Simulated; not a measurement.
# SnO2 (R-3m): a series of runs

The runs below take SnO2 through single point, equation of state, with LDA.

All numbers are computed with an electronic-structure code; they aren't measurements. Logs are shortened: lines on timing, memory, paths and dates and some standing lists are left out, and cuts for length are marked.

## 1. The crystal as given

The structure is trigonal, space group R-3m (No. 166). Conventional cell: a = 3.234 Å, b = 3.234 Å, c = 14.402 Å, α = 90.00°, β = 90.00°, γ = 120.00°. Around Sn (site symmetry -3m) lie 6 O at 2.13 Å. O (site symmetry 3m) has 3 Sn at 2.13 Å as nearest neighbours.

Measurements of this composition are mostly on another form, of space group No. 136.

## 2. Single point, LDA, 13.63 Å³/atom (volume scaled by 0.94)

The input, input.yaml:

```yaml
crystal:
  lattice:
    - [1.584081913, 0.9145701189, 4.7025938089]
    - [-1.584081913, 0.9145701189, 4.7025938089]
    - [0.0, -1.8291402378, 4.7025938089]
  atoms:
    - { symbol: Sn, position: [0.5, 0.5, 0.5] }
    - { symbol: O, position: [0.76283, 0.76283, 0.76283] }
    - { symbol: O, position: [0.23717, 0.23717, 0.23717] }
hamiltonian:
  xc: lda
  pseudopotentials: { kind: paw }
kpoints:
  mp_grid: { grid: [8, 8, 8] }
scf:
  occupations: { method: fermi_dirac, width: 0.05 }
output:
  forces: true
  stress: true
  eigenvalues: true
```

Potentials or basis: built-in PAW.

Launch:

```
$ dft run input.yaml --threads 2 --pin off --max-ram 5632MiB --backend cpu --events-out ev --progress --plain --runs-dir out
```

Output:

```text
Warning: RAYON_NUM_THREADS=2 ignored (pool sized by the plan → 2); use --threads N
basis.fft_grid_basis auto: the FFT boxes are laid along the combinations [[1, 0, -1], [0, 1, -1], [0, 0, 1]] of the cell's own vectors, 3.168, 3.168 and 5.046 Å long. The dense box has 24×24×36 points. Along the cell's own vectors, as sized, it would have 36×36×36, 2.25 times as many. Of the 12 symmetry operations that the crystal satisfies within crystal.symmetry.tolerance (time reversal apart; of a slab, those that keep its plane) the dense box along the cell's own vectors carries 12, and the one as laid loses 8 of those. basis.fft_grid_basis: typed keeps the cell's own vectors: state it where this run's energies or levels are differenced outside the engine with another run's, or held beside a run that keeps those vectors.
Engine: dft, x86_64-unknown-linux-gnu
Pseudopotentials: kind: paw
Pseudopotential: Sn, paw, valence charge 14, recommended cutoff 420 eV (normal), Sn.paw
Pseudopotential: O, paw, valence charge 6, recommended cutoff 420 eV (normal), O.paw
Functional definition: SPW92
  exchange = slater_x
  correlation = pw_c
Crystal: 3 atoms, lattice volume = 40.877 Å³
Basis set: ecut = 420 eV, 813 PW (Γ), FFT grids on a1−a3, a2−a3, a3
Bands: 17, of which v1, the nominal top of the filled ones, is band 13 counted from 1 (12 counted from 0)
Symmetry: 12 space group operations
Space group: R-3m (ITA 166), of the structure as read, at distance tolerance 3.4e-5 Å
k-points: 65 of 512
Non-local potential: Sn, projectors of the file, l = 0: 2, l = 1: 2, l = 2: 2, l = 3: 2
Non-local potential: O, projectors of the file, l = 0: 2, l = 1: 2, l = 2: 1
PAW form: soft (Blöchl's): semilocal exchange-correlation on the pseudo side does not see the compensation charge
PAW frozen core: Sn, regenerated for the run's functional, and the local potential with it (the file was generated under x = pbe(κ = 0.804, μ = 0.2195149727645171), c = pbe(β = 0.06672455060314922))
PAW frozen core: O, regenerated for the run's functional, and the local potential with it (the file was generated under x = pbe(κ = 0.804, μ = 0.2195149727645171), c = pbe(β = 0.06672455060314922))
PAW one-centre angular grid: Sn, 590 points (default); XC on 64 Gauss nodes
PAW one-centre angular grid: O, 110 points (default); XC on 64 Gauss nodes
Initial density: superposition of atomic densities (neutral atoms: chi_scale 0, normalization atom), corrected by the library's trained network
Initial wavefunctions: pseudopotential atomic-orbital guess
Functional: x = slater, c = lda
SCF iter   1: F=—  HF=-6989.586457 eV  |F-HF|=—  |Δ(HF+E_count)|=         —  Δρ=1.70e-2  dr2=1.01e-1  ethr=1.77e-3  ⟨swp⟩=6.0  Hψ=5856  notcnv=0
preconditioner: auto → none  [insulator: Δε(μ)=2.037 eV  Ē_g=19.825 eV  σ=0.050 eV  W_gap=1.00  n_scr=14 (ndim 8)  ℏωp=29.6 eV  f_vac=0.150  D(μ)=0.00/eV (n_scr^D=0)  ε∞_Penn≈3.2]
SCF iter   2: F=—  HF=-6989.563123 eV  |F-HF|=—  |Δ(HF+E_count)|=   2.33e-2  Δρ=9.44e-3  dr2=2.28e-2  ethr=3.89e-4  ⟨swp⟩=2.1  Hψ=2317  notcnv=0
SCF iter   3: F=—  HF=-6989.555979 eV  |F-HF|=—  |Δ(HF+E_count)|=   7.14e-3  Δρ=1.94e-3  dr2=8.39e-4  ethr=8.76e-5  ⟨swp⟩=2.0  Hψ=1774  notcnv=0
SCF iter   4: F=—  HF=-6989.555694 eV  |F-HF|=—  |Δ(HF+E_count)|=   2.85e-4  Δρ=4.68e-4  dr2=3.58e-5  ethr=3.23e-6  ⟨swp⟩=2.4  Hψ=1943  notcnv=0
SCF iter   5: F=—  HF=-6989.555682 eV  |F-HF|=—  |Δ(HF+E_count)|=   1.25e-5  Δρ=3.98e-5  dr2=4.06e-7  ethr=1.38e-7  ⟨swp⟩=2.4  Hψ=1632  notcnv=0
SCF iter   6: F=-6989.555682 eV  HF=-6989.555682 eV  |F-HF|=1.24e-9  |Δ(HF+E_count)|=   1.11e-7  Δρ=1.15e-5  dr2=1.93e-8  ethr=3.85e-10  ⟨swp⟩=6.0  Hψ=5311  notcnv=0
SCF 1 converged in 6 iterations: F = -6989.555682 eV  dr2 = 1.93e-8
SCF converged after 6 iterations
Free energy (F): -6989.555682 eV
Harris-Foulkes:  -6989.555682 eV  (|F-HF|=1.24e-9)
Internal energy: -6989.555682 eV  (E = F + TS)
E sigma→0 (E₀):  -6989.555682 eV
Fermi energy:    7.692533 eV
--- Per-component energies (eV) ---
  E_band       = -121.469388
  E_kinetic    = 539.338019
  E_local      = -1931.789097  (includes V_loc(G=0)·N_el)
  E_nonlocal   = 74.893915
  E_hartree    = 961.671861
  E_xc         = -521.268332
  E_vxc        = -282.438676  (∫ρ·V_xc dr)
  E_paw        = -4299.506546  (= ΣΔE_a)
  E_vpaw       = -444.824744  (= ΣTr[D̂ρ^β])
  E_aug_tail   = 0.004938  (compensation charges beyond the density's cutoff)
  E_ewald      = -1813.519180
  E_core_change = 0.618741  (= ΣΔE_core)
  E_smearing   = -0.000000  (= −TS)
  E_closure    = 0.000000  (closes the sum)
  Σ components = -6989.555682   (vs F -6989.555682, Δ=0.00e0)
--- Forces (eV/Å), atoms counted from 1 ---
  atom   1  Sn     0.00000000     0.00000000    -0.00000000
  atom   2  O     -0.00000000    -0.00000000     0.00587697
  atom   3  O      0.00000000     0.00000000    -0.00587697
  max |Σ_I F_I| component: 4.63e-18 eV/Å
--- Stress (GPa, compression-positive) ---
        0.846767       0.000000       0.000000
        0.000000       0.846767       0.000000
        0.000000       0.000000      -2.226897
  P = ⅓ Tr σ = -0.1778 GPa (-1.778 kbar)
--- Band table (eV; the first three rows and the last of 65) ---
  k-point 0: bands = ["-13.4263", "-13.1493", "-13.1493", "-12.8748", "-12.8748", "-11.5100", "-9.4891", "2.5615", "5.1403", "5.1403", "5.6219", "5.6219", "6.3155", "8.6814", "12.3162", "17.8327", "17.8327"]
  k-point 1: bands = ["-13.3702", "-13.2615", "-13.1084", "-12.9167", "-12.8774", "-11.4013", "-9.2199", "2.3810", "4.3045", "4.7644", "5.1705", "5.7569", "6.4102", "9.6201", "12.9362", "16.4967", "18.1973"]
  k-point 2: bands = ["-13.6700", "-13.1096", "-13.0291", "-12.9593", "-12.8619", "-11.0423", "-8.6719", "1.5147", "3.3101", "4.1076", "4.5913", "5.8654", "6.3426", "11.1706", "13.9962", "15.5689", "18.9375"]
  k-point 64: bands = ["-13.4245", "-13.1490", "-13.1490", "-12.8746", "-12.8746", "-11.3909", "-9.6646", "3.0891", "5.0039", "5.0715", "5.0715", "5.6768", "5.6768", "10.0390", "12.3166", "18.0395", "18.0395"]
```

It took 0.72 s on 2 threads of Intel Xeon 6975P-C (Granite Rapids), shared host; peak memory 0.39 GiB.

Results:

- Free energy: -6989.5557 eV
- Pressure: -0.2 GPa
- Largest force: 0.006 eV/Å
- Band gap on the k mesh: 2.19 eV, indirect (least direct gap 2.37 eV)

Caveat: the pressure holds a Pulay correction of +1.0 GPa for the finite cutoff; spin-orbit coupling is left out, which moves the levels of the heavy elements; the PAW data sets come from PBE, with cores solved anew for the run's functional, which leaves a small shift of forces and pressure.

## 3. Single point, LDA, 13.92 Å³/atom (volume scaled by 0.96)

input.yaml: that of step 2 with these lines changed.

```diff
@@ -2,5 +2,5 @@
   lattice:
-    - [1.584081913, 0.9145701189, 4.7025938089]
-    - [-1.584081913, 0.9145701189, 4.7025938089]
-    - [0.0, -1.8291402378, 4.7025938089]
+    - [1.5952377869, 0.9210109657, 4.7357117578]
+    - [-1.5952377869, 0.9210109657, 4.7357117578]
+    - [0.0, -1.8420219315, 4.7357117578]
   atoms:
```

Potentials or basis: built-in PAW.

Launch:

```
$ dft run input.yaml --threads 2 --pin off --max-ram 5632MiB --backend cpu --events-out ev --progress --plain --runs-dir out
```

Wall time 2.3 s (2 threads of Intel Xeon 6975P-C (Granite Rapids), shared host); peak memory 0.38 GiB.

It converged, with:

* Free energy: -6989.5453 eV
* Pressure: -3.5 GPa
* Largest force: 0.250 eV/Å
* Band gap on the k mesh: 2.04 eV, indirect (least direct gap 2.20 eV)

Caveat: the pressure holds a Pulay correction of +1.0 GPa for the finite cutoff; spin-orbit coupling is left out, which moves the levels of the heavy elements; the PAW data sets come from PBE, with cores solved anew for the run's functional, which leaves a small shift of forces and pressure.

## 4. Single point, LDA, 14.21 Å³/atom (volume scaled by 0.98)

input.yaml: that of step 3 with these lines changed.

```diff
@@ -2,5 +2,5 @@
   lattice:
-    - [1.5952377869, 0.9210109657, 4.7357117578]
-    - [-1.5952377869, 0.9210109657, 4.7357117578]
-    - [0.0, -1.8420219315, 4.7357117578]
+    - [1.6062397745, 0.9273629662, 4.768372871]
+    - [-1.6062397745, 0.9273629662, 4.768372871]
+    - [0.0, -1.8547259325, 4.768372871]
   atoms:
```

Launch:

```
$ dft run input.yaml --threads 2 --pin off --max-ram 5632MiB --backend cpu --events-out ev --progress --plain --runs-dir out
```

Run time: 0.77 s. Hardware: 2 threads of Intel Xeon 6975P-C (Granite Rapids), shared host; peak memory 0.39 GiB.

It converged, with:

| Property | Result |
| --- | --- |
| Free energy | -6989.5180 eV |
| Pressure | -6.5 GPa |
| Largest force | 0.473 eV/Å |
| Band gap on the k mesh | 1.90 eV, indirect (least direct gap 2.04 eV) |

Caveat: the pressure holds a Pulay correction of +1.0 GPa for the finite cutoff; spin-orbit coupling is left out, which moves the levels of the heavy elements; the PAW data sets come from PBE, with cores solved anew for the run's functional, which leaves a small shift of forces and pressure.

## 5. Single point, LDA, 14.50 Å³/atom

input.yaml: that of step 4 with these lines changed.

```diff
@@ -2,5 +2,5 @@
   lattice:
-    - [1.6062397745, 0.9273629662, 4.768372871]
-    - [-1.6062397745, 0.9273629662, 4.768372871]
-    - [0.0, -1.8547259325, 4.768372871]
+    - [1.6170930752, 0.9336291223, 4.800592584]
+    - [-1.6170930752, 0.9336291223, 4.800592584]
+    - [0.0, -1.8672582446, 4.800592584]
   atoms:
```

Launch:

```
$ dft run input.yaml --threads 2 --pin off --max-ram 5632MiB --backend cpu --events-out ev --progress --plain --runs-dir out
```

Wall time 0.75 s (2 threads of Intel Xeon 6975P-C (Granite Rapids), shared host); peak memory 0.39 GiB.

The run converged. Its results:

| Quantity | Value |
| --- | --- |
| Free energy | -6989.4754 eV |
| Pressure | -9.1 GPa |
| Largest force | 0.676 eV/Å |
| Band gap on the k mesh | 1.77 eV, indirect (least direct gap 1.89 eV) |

Caveat: the pressure holds a Pulay correction of +1.0 GPa for the finite cutoff; spin-orbit coupling is left out, which moves the levels of the heavy elements; the PAW data sets come from PBE, with cores solved anew for the run's functional, which leaves a small shift of forces and pressure.

## 6. Single point, LDA, 14.79 Å³/atom (volume scaled by 1.02)

input.yaml: that of step 5 with these lines changed.

```diff
@@ -2,5 +2,5 @@
   lattice:
-    - [1.6170930752, 0.9336291223, 4.800592584]
-    - [-1.6170930752, 0.9336291223, 4.800592584]
-    - [0.0, -1.8672582446, 4.800592584]
+    - [1.627802613, 0.9398122768, 4.8323855144]
+    - [-1.627802613, 0.9398122768, 4.8323855144]
+    - [0.0, -1.8796245536, 4.8323855144]
   atoms:
```

Potentials or basis: built-in PAW.

Launch:

```
$ dft run input.yaml --threads 2 --pin off --max-ram 5632MiB --backend cpu --events-out ev --progress --plain --runs-dir out
```

Wall time 0.78 s (2 threads of Intel Xeon 6975P-C (Granite Rapids), shared host); peak memory 0.36 GiB.

The run converged. Its results:

```yaml
Free_energy: -6989.4194 eV
Pressure: -11.5 GPa
Largest_force: 0.861 eV/Å
Band_gap_on_the_k_mesh: 1.65 eV, indirect (least direct gap 1.76 eV)
```

Caveat: the pressure holds a Pulay correction of +0.9 GPa for the finite cutoff; spin-orbit coupling is left out, which moves the levels of the heavy elements; the PAW data sets come from PBE, with cores solved anew for the run's functional, which leaves a small shift of forces and pressure.

## 7. Single point, LDA, 15.08 Å³/atom (volume scaled by 1.04)

input.yaml: that of step 6 with these lines changed.

```diff
@@ -2,5 +2,5 @@
   lattice:
-    - [1.627802613, 0.9398122768, 4.8323855144]
-    - [-1.627802613, 0.9398122768, 4.8323855144]
-    - [0.0, -1.8796245536, 4.8323855144]
+    - [1.638373056, 0.9459151249, 4.8637655204]
+    - [-1.638373056, 0.9459151249, 4.8637655204]
+    - [0.0, -1.8918302499, 4.8637655204]
   atoms:
```

Launch:

```
$ dft run input.yaml --threads 2 --pin off --max-ram 5632MiB --backend cpu --events-out ev --progress --plain --runs-dir out
```

Wall time 0.79 s (2 threads of Intel Xeon 6975P-C (Granite Rapids), shared host); peak memory 0.39 GiB.

It converged, with:

```yaml
Free_energy: -6989.3514 eV
Pressure: -13.5 GPa
Largest_force: 1.030 eV/Å
Band_gap_on_the_k_mesh: 1.54 eV, indirect (least direct gap 1.63 eV)
```

Caveat: the pressure holds a Pulay correction of +0.9 GPa for the finite cutoff; spin-orbit coupling is left out, which moves the levels of the heavy elements; the PAW data sets come from PBE, with cores solved anew for the run's functional, which leaves a small shift of forces and pressure; forces of over 1 eV/Å show positions far from the minimum, so gaps and moduli don't describe the material at rest.

## 8. Single point, LDA, 15.37 Å³/atom (volume scaled by 1.06)

input.yaml: that of step 7 with these lines changed.

```diff
@@ -2,5 +2,5 @@
   lattice:
-    - [1.638373056, 0.9459151249, 4.8637655204]
-    - [-1.638373056, 0.9459151249, 4.8637655204]
-    - [0.0, -1.8918302499, 4.8637655204]
+    - [1.6488088345, 0.9519402245, 4.8947457539]
+    - [-1.6488088345, 0.9519402245, 4.8947457539]
+    - [0.0, -1.903880449, 4.8947457539]
   atoms:
```

Launch:

```
$ dft run input.yaml --threads 2 --pin off --max-ram 5632MiB --backend cpu --events-out ev --progress --plain --runs-dir out
```

Wall time 0.79 s (2 threads of Intel Xeon 6975P-C (Granite Rapids), shared host); peak memory 0.39 GiB.

It converged, with:

* Free energy: -6989.2730 eV
* Pressure: -15.3 GPa
* Largest force: 1.183 eV/Å
* Band gap on the k mesh: 1.43 eV, indirect (least direct gap 1.51 eV)

Caveat: the pressure holds a Pulay correction of +0.9 GPa for the finite cutoff; spin-orbit coupling is left out, which moves the levels of the heavy elements; the PAW data sets come from PBE, with cores solved anew for the run's functional, which leaves a small shift of forces and pressure; forces of over 1 eV/Å show positions far from the minimum, so gaps and moduli don't describe the material at rest.

## 9. Equation of state, LDA

Potentials or basis: built-in PAW.

This step only gathers the single runs of the series.

What came out:

```yaml
Equilibrium_volume: "13.61 Å³/atom (rough: see the caveat)"
Bulk_modulus_at_fixed_shape_and_positions: 168 GPa (rough)
```

Energy against volume, from the lowest point:
```tsv
volume (Å³/atom)	energy (meV/atom)
13.626	0.00
13.916	3.46
14.206	12.57
14.496	26.78
14.785	45.43
15.075	68.09
15.365	94.22
```

Caveat: the minimum lies near or beyond the end of the volumes run; the cell was scaled at fixed shape and fractional positions, which overstates the stiffness of a crystal with free parameters, most of all of layers and chains.
